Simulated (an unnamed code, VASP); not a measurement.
## TiH in VASP and in the unnamed code

The input INCAR:

```
  PREC = Accurate
  ENCUT = 520
  EDIFF = 1E-7
  ISMEAR = -1
  SIGMA = 0.05
  LREAL = False
  LASPH = True
  NELM = 100
  ALGO = Normal
  ISIF = 2
  LWAVE = False
  LCHARG = False
  GGA = PE
  NBANDS = 21
```

Contents of KPOINTS:

```
Automatic mesh
0
Gamma
  9 9 6
```

The input POSCAR:

```
TiH
1.0
    2.9277104273      0.0000000000      0.0000000000
    0.0000000000      2.9277104273      0.0000000000
    0.0000000000      0.0000000000      4.5374808953
Ti H
2 2
Direct
    0.0000000000      0.5000000000      0.0000000000
    0.5000000000      0.0000000000      0.5000000000
    0.0000000000      0.0000000000      0.7500000000
    0.0000000000      0.0000000000      0.2500000000
```

The input input.yaml:

```yaml
crystal:
  lattice:
    - [2.9277104273, 0.0, 0.0]
    - [0.0, 2.9277104273, 0.0]
    - [0.0, 0.0, 4.5374808953]
  atoms:
    - { symbol: Ti, position: [0.0, 0.5, 0.0] }
    - { symbol: Ti, position: [0.5, 0.0, 0.5] }
    - { symbol: H, position: [0.0, 0.0, 0.75] }
    - { symbol: H, position: [0.0, 0.0, 0.25] }
hamiltonian:
  xc: pbe
  pseudopotentials: { kind: paw }
kpoints:
  mp_grid: { grid: [9, 9, 6] }
scf:
  occupations: { method: fermi_dirac, width: 0.05 }
output:
  forces: true
  stress: true
  eigenvalues: true
```

Change from the starting cell: volume scaled by 0.98.

Alike in both runs: task single point; functional PBE; k mesh 9 × 9 × 6; occupations fermi-dirac, width 0.05 eV; no spin polarisation.

```csv
,VASP,unnamed code
version,VASP 6.6.1,unnamed code
potentials or method,"VASP PAW PBE potentials, release 64 (Ti_sv, H)",unnamed-code PAW
plane-wave cutoff (eV),520,420
valence electrons in the cell,26,26
```

```csv
,VASP,unnamed code,unnamed code less VASP
gap on the k mesh at the Fermi level (eV),none,none,-
pressure (GPa),3.8,3.9,+0.08
largest component of the traceless stress (GPa),0.87,0.86,-0.017
```

A gap of «none» marks a metal or a gap that the smearing closes.

Run times:

- unnamed code: 0.92 s of wall time on 2 threads of an Intel Xeon Platinum 8375C (Ice Lake), started by `dft run input.yaml --threads 2 --pin off --max-ram 5120MiB --backend cpu --events-out ev --progress --plain --runs-dir out`.

Each run was timed once on a shared host, so it is rough. A time includes anything else that the run computed. The unnamed code was a development build.
